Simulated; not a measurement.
**MoSe2: moving Se off its site**

MoSe2, P6_3/mmc, a = 3.276 Å, c = 12.732 Å. The program: PBE+D3(BJ), PAW, 420 eV, Γ-centred 12×12×2 mesh on 6 atoms, Gaussian smearing 0.05 eV; no spin polarisation.

```yaml
crystal:
  lattice:
    - [3.27620, 0.00000, 0.00000]
    - [-1.63810, 2.83727, 0.00000]
    - [0.00000, 0.00000, 12.73177]
  atoms:
    - { symbol: Mo, position: [0.33333, 0.66667, 0.25000] }
    - { symbol: Mo, position: [0.66667, 0.33333, 0.75000] }
    - { symbol: Se, position: [0.33333, 0.66667, 0.61848] }
    - { symbol: Se, position: [0.66667, 0.33333, 0.11848] }
    - { symbol: Se, position: [0.33333, 0.66667, 0.88152] }
    - { symbol: Se, position: [0.66667, 0.33333, 0.38152] }
```

Atom 3 (Se) moves by x along the unit vector (-0.500, -0.866, 0.000), with its periodic images; all else is held. y is the free energy of the cell over the start, F the force along the path summed over the moved atoms. Symmetry makes y even in x.

| x (Å) | y (meV) | F (eV/Å) |
| --- | --- | --- |
| -0.100 | ? | ? |
| -0.060 | 15.16 | 0.51 |
| -0.020 | 1.69 | 0.17 |
| 0.000 | 0.00 | 0.00 |
| 0.030 | 3.79 | -0.25 |
| 0.040 | 6.74 | -0.34 |
| 0.050 | 10.53 | -0.42 |
| 0.070 | 20.63 | -0.59 |
| 0.080 | 26.94 | -0.67 |
| 0.090 | 34.09 | -0.76 |

Q: Fit y = c2 x² + c4 x⁴ to the energies of the other rows, give the force constant, and predict energy and force of the missing row.

A: Least squares on the rows shown. y = 4213.1 x² − 565.29 x⁴. The force constant is 2 c2 = 8.43 eV/Å² (for all images moving together, not for a lone atom). The force −dy/dx at the missing row is 0.84 eV/Å (computed 0.84). At x = -0.100 the fit asked for gives 42.07 meV. The run gave 42.08 meV, so the fit is 0.01 meV too low, a small miss on the scale of the series.

Cost: 10 runs of about 3.5 core-minutes in all, on AMD EPYC 9R45 (Zen 5) (shared hosts).

The Se atom sits in a stiff and almost perfectly harmonic in-plane well: the force grows nearly linearly with displacement, and the quartic term takes only a minute share of the energy even at the largest shift. The restoring force probably comes mainly from the covalent Mo d–Se p bonds. Each Se caps three Mo atoms, and this path runs perpendicular to a mirror plane through one of the bonds, so to first order one of the other two stretches while the other shortens. Reversing the displacement swaps their roles, which removes the cubic term. Se–Se distances within the moving plane do not change and add nothing to the stiffness.

Threefold site symmetry makes the harmonic constant the same for every in-plane direction, but the lack of a cubic term does not carry over: a shift within the mirror plane may be asymmetric. The negative quartic coefficient hints at slight softening, though it is too small to interpret in terms of bonding. Because one Se plane moves against a fixed lattice, the curvature mixes several zone-centre modes and gives no single phonon frequency.
